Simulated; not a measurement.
## ZrS: single point with PBE

ZrS:

```
Zr S
1.0
     0.00000    2.62500    2.62500
     2.62500    0.00000    2.62500
     2.62500    2.62500    0.00000
Zr S
1 1
Cartesian
  0.0000 0.0000 0.0000
  2.6250 2.6250 2.6250
```

```json
{
  "Program": "unnamed code",
  "Task": "single point",
  "Functional": "PBE",
  "Potentials or basis": "all-electron LAPW, scalar-relativistic",
  "Cutoff": "212 eV (chosen from the basis error)",
  "Basis error allowed": "0.001 eV/atom",
  "k mesh": "9 × 9 × 9",
  "Occupations": "gaussian, width 0.027 eV",
  "Spin": "no spin polarisation"
}
```

* Pressure: -1.7 GPa
* Band gap on the k mesh: none (metal or under the smearing width)

Levels at points of the mesh, in eV from the Fermi level:
| k point | band 17 | band 18 | band 19 | band 20 | band 21 | band 22 | band 23 | band 24 | band 25 | band 26 |
| --- | --- | --- | --- | --- | --- | --- | --- | --- | --- | --- |
| (0.00, 0.00, 0.00) | -15.83 | -3.52 | -3.52 | -3.52 | -1.32 | -1.32 | -1.32 | -0.65 | -0.65 | 1.89 |

It took 4.5 s on 1 thread of Arm Neoverse V2, with other jobs on the host, peak memory 0.27 GiB.
